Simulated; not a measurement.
A run of the program:

The input input.yaml:

```yaml
crystal:
  lattice:
    - [3.677, 0.0, 0.0]
    - [0.0, 3.897, 0.0]
    - [0.0, 0.0, 6.217]
  atoms:
    - { symbol: Ta, position: [0.0, 0.0, 0.0] }
    - { symbol: Ta, position: [0.5, 0.0, 0.5] }
    - { symbol: O, position: [0.0, 0.5, 0.0] }
    - { symbol: O, position: [0.5, 0.0, 0.0] }
    - { symbol: O, position: [0.5, 0.5, 0.5] }
    - { symbol: O, position: [0.0, 0.0, 0.681] }
    - { symbol: O, position: [0.0, 0.0, 0.319] }
hamiltonian:
  xc: pbesol
  pseudopotentials: { kind: paw }
  hubbard: { sites: [{ species: Ta, l: d, u_eff: 8.0 }] }
kpoints:
  mp_grid: { grid: [7, 7, 5] }
scf:
  occupations: { method: fermi_dirac, width: 0.05 }
output:
  forces: true
  stress: true
  eigenvalues: true
relax:
  f_tol: 0.01
  max_steps: 40
  cell: { stress_tol: 0.05 }
```

Potentials or basis: built-in PAW.

Command:

```bash
$ dft run input.yaml --threads 4 --pin off --max-ram 11264MiB --backend cpu --events-out ev --progress --plain --runs-dir out
```

Hardware: 4 threads of Intel(R) Xeon(R) Platinum 8259CL CPU @ 2.50GHz (Skylake/Cascade Lake) (shared host).

**Question.** How long does it take, and how much memory?

**Answer.** Wall time 33 s on 4 threads of Intel(R) Xeon(R) Platinum 8259CL CPU @ 2.50GHz (Skylake/Cascade Lake), with other jobs on the host, peak memory 0.64 GiB. Counts: scf iterations 64, plane waves 1809, k points 48, bands 35, ion steps 10.
